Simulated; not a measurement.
# Cr (Im-3m): a series of runs

The runs below take Cr through relaxation of cell and atoms, with PBEsol.

All numbers are computed with an electronic-structure code; they aren't measurements. Logs are shortened: lines on timing, memory, paths and dates and some standing lists are left out, and cuts for length are marked.

## (1) Starting point

The structure is cubic, space group Im-3m (No. 229). Conventional cell: a = 2.969 Å, b = 2.969 Å, c = 2.969 Å, α = 90.00°, β = 90.00°, γ = 90.00°. Cr (site symmetry m-3m) has 8 Cr at 2.57 Å as nearest neighbours.

## (2) Relaxation of cell and atoms, PBEsol, collinear spin, ferromagnetic start

Contents of input.yaml:

```yaml
crystal:
  lattice:
    - [-1.4844496776, 1.4844496776, 1.4844496776]
    - [1.4844496776, -1.4844496776, 1.4844496776]
    - [1.4844496776, 1.4844496776, -1.4844496776]
  atoms:
    - { symbol: Cr, position: [0.0, 0.0, 0.0], spin: 3.0 }
hamiltonian:
  xc: pbesol
  pseudopotentials: { kind: paw }
magnetization:
  spin_polarized: true
kpoints:
  mp_grid: { grid: [12, 12, 12] }
scf:
  occupations: { method: fermi_dirac, width: 0.05 }
output:
  forces: true
  stress: true
  eigenvalues: true
relax:
  f_tol: 0.01
  max_steps: 40
  cell: { stress_tol: 0.05 }
```

Potentials or basis: built-in PAW.

Command:

```sh
dft run input.yaml --threads 2 --pin off --max-ram 5632MiB --backend cpu --events-out ev --progress --plain --runs-dir out
```

The log of the run:

```text
Warning: RAYON_NUM_THREADS=2 ignored (pool sized by the plan → 2); use --threads N
Engine: dft, aarch64-unknown-linux-gnu
Pseudopotentials: kind: paw
Pseudopotential: Cr, paw, valence charge 14, recommended cutoff 420 eV (normal), Cr.paw
Functional definition: PBEsol
  exchange = pbesol_x
  correlation = pbesol_c
Crystal: 1 atoms, lattice volume = 13.084 Å³
Basis set: ecut = 420 eV, 249 PW (Γ), exchange–correlation on 36×36×36 points (8 copies of the dense FFT grid, shifted against one another)
Bands: 13, of which v1, the nominal top of the filled ones, is band 7 counted from 1 (6 counted from 0)
Symmetry: 48 space group operations
Space group: Im-3m (ITA 229), of the structure as read, at distance tolerance 2.4e-5 Å
Magnetic group: BNS 229.140 (UNI 1642), of the structure as read, at distance tolerance 2.4e-5 Å
k-points: 72 of 1728
Non-local potential: Cr, projectors of the file, l = 0: 3, l = 1: 2, l = 2: 3, l = 3: 1
PAW form: soft (Blöchl's): semilocal exchange-correlation on the pseudo side does not see the compensation charge
PAW frozen core: Cr, regenerated for the run's functional, and the local potential with it (the file was generated under x = pbe(κ = 0.804, μ = 0.2195149727645171), c = pbe(β = 0.06672455060314922))
PAW one-centre angular grid: Cr, 590 points (default); XC on 64 Gauss nodes
Initial density: superposition of atomic densities (chi_scale 0.1, normalization cell)
Starting moments: Σ|m| = 3 μB on 1 of 1 site
Initial wavefunctions: pseudopotential atomic-orbital guess
Functional: x = pbesol(κ = 0.804, μ = 0.12345679012345678), c = pbesol(β = 0.046)
SCF iter   1: F=—  HF=-3349.112150 eV  |F-HF|=—  |Δ(HF+E_count)|=         —  Δρ=1.78e-1 (↑1.78e-1 ↓5.61e-2)  dr2=4.58e0  dr2_m=8.95e-1  M=1.782 μB ∫|m|=1.782 μB  β_m=0.30  ethr=3.10e-3  ⟨swp⟩=3.8  Hψ=8372  notcnv=0
Mixer restart at iter 1: flushing history
preconditioner: auto → none  [metal: Δε(μ)=0.023 eV  Ē_g=11.292 eV  σ=0.050 eV  W_gap=0.11  n_scr=0 (ndim 8)  ℏωp=25.1 eV  f_vac=0.000  D(μ)=2.16/eV (n_scr^D=42)]
SCF iter   2: F=—  HF=-3347.978027 eV  |F-HF|=—  |Δ(HF+E_count)|=    1.13e0  Δρ=5.68e-2 (↑5.68e-2 ↓3.87e-2)  dr2=1.85e-1  dr2_m=2.34e-1  M=1.887 μB ∫|m|=1.887 μB  β_m=0.35  ethr=3.10e-3  ⟨swp⟩=2.0  Hψ=4752  notcnv=0  defer=120
SCF iter   3: F=—  HF=-3349.985874 eV  |F-HF|=—  |Δ(HF+E_count)|=         —  Δρ=2.00e-1 (↑2.00e-1 ↓1.75e-1)  dr2=1.66e-1  dr2_m=4.19e0  M=0.069 μB ∫|m|=0.092 μB  β_m=1.00  ethr=1.32e-3  ⟨swp⟩=2.0  Hψ=2897  notcnv=0  defer=120
Mixer restart at iter 3: flushing history
SCF iter   4: F=—  HF=-3349.072554 eV  |F-HF|=—  |Δ(HF+E_count)|=   9.13e-1  Δρ=2.89e-2 (↑2.89e-2 ↓2.73e-2)  dr2=3.04e-1  dr2_m=1.08e-3  M=0.013 μB ∫|m|=0.020 μB  β_m=0.35  ethr=3.57e-4  ⟨swp⟩=2.6  Hψ=3952  notcnv=0  defer=120
SCF iter   5: F=—  HF=-3348.972576 eV  |F-HF|=—  |Δ(HF+E_count)|=   1.00e-1  Δρ=3.97e-3 (↑2.67e-3 ↓3.97e-3)  dr2=2.37e-3  dr2_m=5.14e-4  M=0.018 μB ∫|m|=0.020 μB  β_m=0.33  ethr=3.57e-4  ⟨swp⟩=2.5  Hψ=4553  notcnv=0  defer=41
SCF iter   6: F=—  HF=-3348.972248 eV  |F-HF|=—  |Δ(HF+E_count)|=   3.28e-4  Δρ=1.78e-3 (↑1.78e-3 ↓1.49e-3)  dr2=4.67e-5  dr2_m=3.09e-4  M=0.013 μB ∫|m|=0.015 μB  β_m=0.67  ethr=1.69e-5  ⟨swp⟩=2.9  Hψ=3686  notcnv=0  defer=48
SCF iter   7: F=—  HF=-3348.972864 eV  |F-HF|=—  |Δ(HF+E_count)|=   6.16e-4  Δρ=4.47e-4 (↑4.47e-4 ↓3.73e-4)  dr2=5.67e-5  dr2_m=5.97e-6  M=0.001 μB ∫|m|=0.002 μB  β_m=0.83  ethr=3.34e-7  ⟨swp⟩=2.0  Hψ=2901  notcnv=0  defer=56
SCF iter   8: F=—  HF=-3348.972870 eV  |F-HF|=—  |Δ(HF+E_count)|=   6.56e-6  Δρ=8.58e-5 (↑6.45e-5 ↓8.58e-5)  dr2=1.75e-7  dr2_m=5.56e-7  M=0.000 μB ∫|m|=0.001 μB  β_m=0.80  ethr=3.34e-7  ⟨swp⟩=2.1  Hψ=2239  notcnv=0  defer=56
SCF iter   9: F=—  HF=-3348.972871 eV  |F-HF|=—  |Δ(HF+E_count)|=   9.16e-7  Δρ=2.82e-5 (↑2.82e-5 ↓1.03e-5)  dr2=6.09e-8  dr2_m=3.84e-8  M=0.000 μB ∫|m|=0.000 μB  β_m=0.90  ethr=1.25e-9  ⟨swp⟩=2.0  Hψ=2897  notcnv=0  defer=56
SCF iter  10: F=—  HF=-3348.972871 eV  |F-HF|=—  |Δ(HF+E_count)|=   5.63e-8  Δρ=4.52e-6 (↑1.86e-6 ↓4.52e-6)  dr2=4.02e-9  dr2_m=2.52e-10  M=0.000 μB ∫|m|=0.000 μB  β_m=0.95  ethr=4.35e-10  ⟨swp⟩=2.4  Hψ=2500  notcnv=0  defer=56
SCF iter  11: F=—  HF=-3348.972871 eV  |F-HF|=—  |Δ(HF+E_count)|=  4.73e-11  Δρ=8.18e-7 (↑4.16e-7 ↓8.18e-7)  dr2=1.67e-10  dr2_m=5.39e-12  M=0.000 μB ∫|m|=0.000 μB  β_m=0.98  ethr=2.87e-11  ⟨swp⟩=2.2  Hψ=2332  notcnv=0  defer=56
SCF iter  12: F=-3348.972871 eV  HF=-3348.972871 eV  |F-HF|=7.28e-12  |Δ(HF+E_count)|=  1.82e-12  Δρ=1.33e-7 (↑1.25e-7 ↓1.33e-7)  dr2=7.55e-12  dr2_m=1.02e-14  M=-0.000 μB ∫|m|=0.000 μB  ethr=1.19e-12  ⟨swp⟩=2.3  Hψ=5649  notcnv=0
WARN: the starting moments were not kept: the SCF closed with an absolute magnetisation of 8.5e-8 μB, where they sum to 3 μB in size (1 site). That is at most 0.1 of that sum. Measured as dr2_m measures the in/out step, that magnetisation stands 3.3e-15 eV from none, at or under the dr2_threshold of 1.0e-7 eV: it is no larger than a step whose dr2_m would equal this threshold. The system may hold no moment; this SCF shows only that its start led to no more than that. To try another start: raise the starting moments (crystal.atoms[].spin, magnetization.per_species, magnetization.initial_magnetization, or on a non-collinear deck that types none of these the spinor_matrix: blocks that start its atoms; where the total moment is fixed, keep their sum and leave initial_magnetization as it is; typed ones take the place of any that the run laid by itself, positive ones on a crystal's lanthanoids without a Hubbard term where scf.initial_density.shell_occupations: [] is typed) or, if the notice of its spin-set hold's release reads "site moments contracting" or "site moments show no strong build", lengthen the hold (scf.mixing.spin_hold: { on: { confirm: 4 } }). Each may lead to a state that holds a moment. A second SCF, from the converged charge density, with the starting moments and any scf.initial_density.shell_occupations laid on it anew, would have followed, and was not run: the deck does not ask for one (magnetization.retry_lost_moments is false, the default). To let it run, set magnetization.retry_lost_moments: true and run the deck again, where that key's refused combinations let it; where memory then withholds it, that run's warning says so.
SCF 1 converged in 12 iterations: F = -3348.972871 eV  dr2 = 7.55e-12
relax step   1: F+E_penalty+E_count = -3348.97287118 eV  Δ(F+E_penalty+E_count) = +0.000e0 eV  max|allowed force component| = 0.000e0 eV/Å  Δτ_max = 0.0000 Å  P = -32.211 GPa  Ω = 13.084 Å³  (12 SCF iters, dr2 threshold 1.00e-7 eV, accepted)
Crystal: 1 atoms, lattice volume = 11.263 Å³
Basis set: ecut = 420 eV, 225 PW (Γ), exchange–correlation on 36×36×36 points (8 copies of the dense FFT grid, shifted against one another)
Initial density: handed on by an earlier stage of this run
Starting moments: Σ|m| = 3 μB on 1 of 1 site; this step starts from the density that it was given
Initial wavefunctions: those handed on with the density
[... 40 lines left out ...]
Initial wavefunctions: pseudopotential atomic-orbital guess (no wavefunctions were taken with the density)
iter 1 solved again at ethr=1.44e-7 eV; its pass at ethr=3.10e-3 eV (dr2=2.02e-5 eV) is discarded
SCF iter   1: F=—  HF=-3349.199755 eV  |F-HF|=—  |Δ(HF+E_count)|=         —  Δρ=1.61e-4 (↑1.61e-4 ↓1.61e-4)  dr2=6.26e-6  dr2_m=7.30e-13  M=-0.000 μB ∫|m|=0.000 μB  β_m=0.65  ethr=1.44e-7  ⟨swp⟩=2.2  Hψ=12622  notcnv=0
preconditioner: auto → none  [insulator: Δε(μ)=0.157 eV  Ē_g=12.123 eV  σ=0.050 eV  W_gap=0.65  n_scr=0 (ndim 8)  ℏωp=27.3 eV  f_vac=0.000  D(μ)=0.42/eV (n_scr^D=0)  ε∞_Penn≈6.1]
SCF iter   2: F=—  HF=-3349.199758 eV  |F-HF|=—  |Δ(HF+E_count)|=   3.17e-6  Δρ=8.38e-5 (↑8.38e-5 ↓8.37e-5)  dr2=1.93e-6  dr2_m=1.74e-13  M=0.000 μB ∫|m|=0.000 μB  β_m=0.42  ethr=4.47e-8  ⟨swp⟩=2.2  Hψ=2353  notcnv=0
SCF iter   3: F=—  HF=-3349.199759 eV  |F-HF|=—  |Δ(HF+E_count)|=   1.07e-6  Δρ=2.76e-5 (↑2.76e-5 ↓2.76e-5)  dr2=3.49e-8  dr2_m=1.43e-13  M=0.000 μB ∫|m|=0.000 μB  β_m=0.52  ethr=1.38e-8  ⟨swp⟩=2.5  Hψ=2762  notcnv=0
SCF iter   4: F=—  HF=-3349.199761 eV  |F-HF|=—  |Δ(HF+E_count)|=   2.23e-6  Δρ=1.79e-5 (↑1.79e-5 ↓1.79e-5)  dr2=1.14e-7  dr2_m=1.39e-14  M=0.000 μB ∫|m|=0.000 μB  β_m=0.76  ethr=2.49e-10  ⟨swp⟩=2.0  Hψ=2906  notcnv=0
SCF iter   5: F=—  HF=-3349.199763 eV  |F-HF|=—  |Δ(HF+E_count)|=   1.34e-6  Δρ=2.94e-6 (↑2.94e-6 ↓2.93e-6)  dr2=3.13e-9  dr2_m=1.20e-15  M=0.000 μB ∫|m|=0.000 μB  β_m=0.79  ethr=2.49e-10  ⟨swp⟩=2.0  Hψ=2910  notcnv=0
SCF iter   6: F=—  HF=-3349.199763 eV  |F-HF|=—  |Δ(HF+E_count)|=   2.65e-8  Δρ=1.15e-6 (↑1.15e-6 ↓1.15e-6)  dr2=4.74e-10  dr2_m=5.54e-17  M=0.000 μB ∫|m|=0.000 μB  β_m=0.90  ethr=2.23e-11  ⟨swp⟩=2.1  Hψ=2716  notcnv=0
SCF iter   7: F=—  HF=-3349.199763 eV  |F-HF|=—  |Δ(HF+E_count)|=   1.80e-9  Δρ=6.23e-8 (↑6.22e-8 ↓6.23e-8)  dr2=1.41e-12  dr2_m=1.54e-19  M=-0.000 μB ∫|m|=0.000 μB  β_m=0.95  ethr=3.39e-12  ⟨swp⟩=2.0  Hψ=2770  notcnv=0
SCF iter   8: F=-3349.199763 eV  HF=-3349.199763 eV  |F-HF|=4.55e-13  |Δ(HF+E_count)|=  6.37e-12  Δρ=3.70e-8 (↑3.70e-8 ↓3.70e-8)  dr2=5.03e-13  dr2_m=1.15e-20  M=0.000 μB ∫|m|=0.000 μB  ethr=1.00e-12  ⟨swp⟩=2.9  Hψ=5751  notcnv=0
the starting moments were not kept: the SCF closed with an absolute magnetisation of 5.0e-11 μB, where they sum to 3 μB in size (1 site). That is at most 0.1 of that sum. Measured as dr2_m measures the in/out step, that magnetisation stands 1.6e-21 eV from none, at or under the dr2_threshold of 1.0e-11 eV: it is no larger than a step whose dr2_m would equal this threshold.
SCF 5 converged in 8 iterations: F = -3349.199763 eV  dr2 = 5.03e-13
relax step   5: F+E_penalty+E_count = -3349.19976285 eV  Δ(F+E_penalty+E_count) = +7.931e-4 eV  max|allowed force component| = 0.000e0 eV/Å  Δτ_max = 0.0000 Å  P = +0.000 GPa  Ω = 11.128 Å³  stress off target by 4.94e-4 GPa  SCF on the basis re-selected at this cell (its energy is not comparable with the rows above)  (8 SCF iters)
basis re-selected at this cell: Δ(F+E_penalty+E_count) = +7.931e-4 eV, ΔP = +0.022 GPa vs the last step (what re-selecting the basis moved, of the pressure what is left beyond the Pulay correction that the steps carried, after the strain that the cell walked since its last selection, with what the two solves' SCF thresholds leave and, on support functions, any second-order correction that the steps lacked; it is no measure of the basis error at this ecutwfc). This SCF's stress stands 4.94e-4 GPa from its target on what of the cell is left free (relax.cell.stress_tol is 5.00e-2 GPa) and its largest allowed force component is 0.00e0 eV/Å (relax.f_tol is 1.00e-2 eV/Å): within both
SCF converged after 8 iterations
Magnetization: 0.0000 μB (7.0000 up, 7.0000 down)
Absolute magnetization: 0.0000 μB (∫|ρ↑−ρ↓|, with the PAW one-centre terms)
Spin contamination: 0.0000 ħ² per cell (⟨S²⟩ above its minimum at these occupations)
Per-site moments (μB) at R_I (Å): [(1.8752870371616014e-11, 1.0048581478865508)]
Free energy (F): -3349.199763 eV
Harris-Foulkes:  -3349.199763 eV  (|F-HF|=4.55e-13)
Internal energy: -3349.195948 eV  (E = F + TS)
E sigma→0 (E₀):  -3349.197855 eV
Entropy (-TS):   -0.003815 eV (-3.815 meV/atom)
Fermi energy:    20.147332 eV
--- Per-component energies (eV) ---
  E_band       = -133.556829
  E_kinetic    = 344.651473
  E_local      = -1142.860002  (includes V_loc(G=0)·N_el)
  E_nonlocal   = 80.218177
  E_hartree    = 501.245180
  E_xc         = -139.672092
  E_vxc        = -178.998002  (∫ρ·V_xc dr)
  E_paw        = -1167.204567  (= ΣΔE_a)
  E_vpaw       = -239.059166  (= ΣTr[D̂ρ^β])
  E_aug_tail   = 0.000364  (compensation charges beyond the density's cutoff)
  E_ewald      = -1825.734479
  E_core_change = 0.160000  (= ΣΔE_core)
  E_smearing   = -0.003815  (= −TS)
  E_closure    = 0.000000  (closes the sum)
  Σ components = -3349.199763   (vs F -3349.199763, Δ=0.00e0)
--- Forces (eV/Å), atoms counted from 1 ---
  atom   1  Cr    -0.00000000    -0.00000000     0.00000000
  max |Σ_I F_I| component: 6.47e-32 eV/Å
--- Stress (GPa, compression-positive) ---
        0.000494       0.000000       0.000000
        0.000000       0.000494       0.000000
        0.000000       0.000000       0.000494
  P = ⅓ Tr σ = 0.0005 GPa (0.005 kbar)
--- Band table (eV; the first three rows and the last of 144) ---
  k-point 0 ↑: bands = ["-51.4872", "-22.3031", "-22.3031", "-22.3031", "12.1069", "19.2146", "19.2146", "19.2146", "21.3538", "21.3538", "42.7096", "42.7096", "42.7096"]
  k-point 1 ↑: bands = ["-51.4710", "-22.3766", "-22.3255", "-22.3036", "12.4203", "19.0898", "19.1900", "19.4340", "21.2194", "21.3634", "41.9981", "42.5979", "42.9255"]
  k-point 2 ↑: bands = ["-51.4266", "-22.5750", "-22.3865", "-22.3051", "13.2926", "18.7612", "19.0526", "20.0592", "21.0101", "21.3999", "40.0876", "41.8720", "43.4677"]
  k-point 71 ↓: bands = ["-51.0741", "-23.0199", "-23.0199", "-23.0199", "15.5587", "15.5587", "22.8001", "22.8001", "22.8001", "31.0317", "31.0317", "31.0317", "37.8688"]
--- Relaxed structure (4 steps of the walk, 4 accepted, 1 SCFs on fresh bases) ---
  F+E_penalty+E_count = -3349.19976285 eV   max|allowed force component| = 0.000e0 eV/Å   (the final SCF, on the basis selected at the relaxed cell)
  cell:  # Å, volume = 11.1281 Å³
    - [-1.4064366598295488, 1.4064366598295488, 1.4064366598295488]
    - [1.4064366598295488, -1.4064366598295488, 1.4064366598295488]
    - [1.4064366598295488, 1.4064366598295488, -1.4064366598295488]
  atoms:
    - { symbol: Cr, position: [0.0, 0.0, 0.0] }
```

Wall time 5.8 s (2 threads of Arm Neoverse V2, shared host); peak memory 0.28 GiB.

Results:

- Free energy: -3349.1998 eV
- Relaxed volume: 11.13 Å³/atom
- Relaxed cell: a = 2.436 Å, b = 2.436 Å, c = 2.436 Å, α = 109.47°, β = 109.47°, γ = 109.47°
- Space group after relaxing (to 0.05 Å): Im-3m (No. 229)
- Energy gained by relaxing: 226.9 meV/atom
- Ionic steps: 5
- Pressure after relaxing: 0.0 GPa
- Band gap on the k mesh: none (metal or under the smearing width)
- Net moment: 0.00 μB per cell
- Absolute moment: 0.00 μB per cell

Step by step:
| step | energy change (eV) | largest force (eV/Å) | volume (Å³) |
| --- | --- | --- | --- |
| 1 | 0.0000 | 0.0000 | 13.08 |
| 2 | -0.2262 | 0.0000 | 11.26 |
| 3 | -0.2276 | 0.0000 | 11.09 |
| 4 | -0.2277 | 0.0000 | 11.13 |
| 5 | -0.2269 | 0.0000 | 11.13 |

Final structure:
```yaml
crystal:
  lattice:
    - [-1.40644, 1.40644, 1.40644]
    - [1.40644, -1.40644, 1.40644]
    - [1.40644, 1.40644, -1.40644]
  atoms:
    - { symbol: Cr, position: [0.00000, 0.00000, 0.00000] }
```

Caveat: the starting moments collapsed, and a magnetic state may lie lower; the plane-wave basis is chosen anew once the cell has moved, so the energies of steps on either side of that aren't comparable; the PAW data sets come from PBE, with cores solved anew for the run's functional, which leaves a small shift of forces and pressure; the starting moments weren't kept.

## (3) Relaxation of cell and atoms, PBEsol, collinear spin, ferromagnetic start, target pressure 2 GPa, at which the enthalpy is minimised

input.yaml: that of step 2 with these lines changed.

```diff
@@ -20,2 +20,6 @@
   eigenvalues: true
+  write_density: true
+  write_potential: true
+  elf: true
+  volumetric_format: npy
 relax:
@@ -23,2 +27,2 @@
   max_steps: 40
-  cell: { stress_tol: 0.05 }
+  cell: { stress_tol: 0.05, p_target: 2.0 }
```

Potentials or basis: built-in PAW.

Command:

```sh
dft run input.yaml --threads 2 --pin off --max-ram 5632MiB --backend cpu --events-out ev --progress --plain --runs-dir out
```

The log of the run:

```text
Warning: RAYON_NUM_THREADS=2 ignored (pool sized by the plan → 2); use --threads N
[... 6 set-up lines as earlier in the session ...]
Crystal: 1 atoms, lattice volume = 13.084 Å³
Basis set: ecut = 420 eV, 249 PW (Γ), exchange–correlation on 36×36×36 points (8 copies of the dense FFT grid, shifted against one another)
Bands: 13, of which v1, the nominal top of the filled ones, is band 7 counted from 1 (6 counted from 0)
[... 2 set-up lines as earlier in the session ...]
Magnetic group: BNS 229.140 (UNI 1642), of the structure as read, at distance tolerance 2.4e-5 Å
k-points: 72 of 1728
[... 2 set-up lines as earlier in the session ...]
[... 123 lines left out ...]
--- Forces (eV/Å), atoms counted from 1 ---
  atom   1  Cr    -0.00000000    -0.00000000     0.00000000
  max |Σ_I F_I| component: 1.68e-31 eV/Å
--- Stress (GPa, compression-positive) ---
        2.024802       0.000000       0.000000
        0.000000       2.024802      -0.000000
       -0.000000      -0.000000       2.024802
  P = ⅓ Tr σ = 2.0248 GPa (20.248 kbar)
--- Band table (eV; the first three rows and the last of 144) ---
  k-point 0 ↑: bands = ["-51.3250", "-22.1268", "-22.1268", "-22.1268", "12.2491", "19.3707", "19.3707", "19.3707", "21.5298", "21.5298", "42.9309", "42.9309", "42.9309"]
  k-point 1 ↑: bands = ["-51.3084", "-22.2020", "-22.1498", "-22.1274", "12.5644", "19.2446", "19.3458", "19.5922", "21.3938", "21.5394", "42.2282", "42.8221", "43.1523"]
  k-point 2 ↑: bands = ["-51.2628", "-22.4050", "-22.2120", "-22.1289", "13.4413", "18.9125", "19.2071", "20.2237", "21.1823", "21.5765", "40.3358", "42.1031", "43.7095"]
  k-point 71 ↓: bands = ["-50.9006", "-22.8588", "-22.8588", "-22.8588", "15.6781", "15.6781", "22.9918", "22.9918", "22.9918", "31.2653", "31.2653", "31.2653", "38.1324"]
--- Relaxed structure (5 steps of the walk, 5 accepted, 1 SCFs on fresh bases) ---
  F+E_penalty+E_count = -3349.19927326 eV   max|allowed force component| = 0.000e0 eV/Å   (the final SCF, on the basis selected at the relaxed cell)
  cell:  # Å, volume = 11.0496 Å³
    - [-1.4031204868606306, 1.4031204868606306, 1.4031204868606306]
    - [1.4031204868606306, -1.4031204868606306, 1.4031204868606306]
    - [1.4031204868606306, 1.4031204868606306, -1.4031204868606306]
  atoms:
    - { symbol: Cr, position: [0.0, 0.0, 0.0] }
```

rho_z.tsv:

```text
# z_ang	rho[e/angstrom^3]	rho_spin[e/angstrom^3]
# format = dft-planar-average/11
# lattice	-1.403120487	1.403120487	1.403120487
# lattice	1.403120487	-1.403120487	1.403120487
# lattice	1.403120487	1.403120487	-1.403120487
# sites	1
# site	24	0.000000000	0.000000000	0.000000000
0.000000	2.748978e0	2.874753e-11
0.135015	2.597893e0	2.586270e-11
0.270031	2.199384e0	1.774686e-11
0.405046	1.685003e0	6.015258e-12
0.540061	1.192570e0	-7.041721e-12
0.675077	8.101738e-1	-1.910044e-11
[... 10 lines left out ...]
2.160245	2.199384e0	1.774683e-11
2.295261	2.597893e0	2.586267e-11
```

Run time: 6.8 s. Hardware: 2 threads of Arm Neoverse V2, shared host; peak memory 0.28 GiB.

Results:

```
Free energy                                            : -3349.1993 eV
Relaxed volume                                         : 11.05 Å³/atom
Relaxed cell                                           : a = 2.430 Å, b = 2.430 Å, c = 2.430 Å, α = 109.47°, β = 109.47°, γ = 109.47°
Space group after relaxing (to 0.05 Å)                 : Im-3m (No. 229)
Energy change on relaxing (the enthalpy is what falls) : -226.4 meV/atom
Ionic steps                                            : 6
Pressure after relaxing                                : 2.0 GPa
Band gap on the k mesh                                 : none (metal or under the smearing width)
Net moment                                             : 0.00 μB per cell
Absolute moment                                        : 0.00 μB per cell
```

The path:
```csv
step,energy change (eV),largest force (eV/Å),volume (Å³)
1,0.0000,0.0000,13.08
2,-0.2262,0.0000,11.26
3,-0.2261,0.0000,10.98
4,-0.2273,0.0000,11.05
5,-0.2272,0.0000,11.05
6,-0.2264,0.0000,11.05
```

Final structure:
```yaml
crystal:
  lattice:
    - [-1.40312, 1.40312, 1.40312]
    - [1.40312, -1.40312, 1.40312]
    - [1.40312, 1.40312, -1.40312]
  atoms:
    - { symbol: Cr, position: [0.00000, 0.00000, 0.00000] }
```

Caveat: the volume moved by over 15 %; the starting moments collapsed, and a magnetic state may lie lower; the plane-wave basis is chosen anew once the cell has moved, so the energies of steps on either side of that aren't comparable; the PAW data sets come from PBE, with cores solved anew for the run's functional, which leaves a small shift of forces and pressure; the starting moments weren't kept.

(Continued in part 2 of 2.)
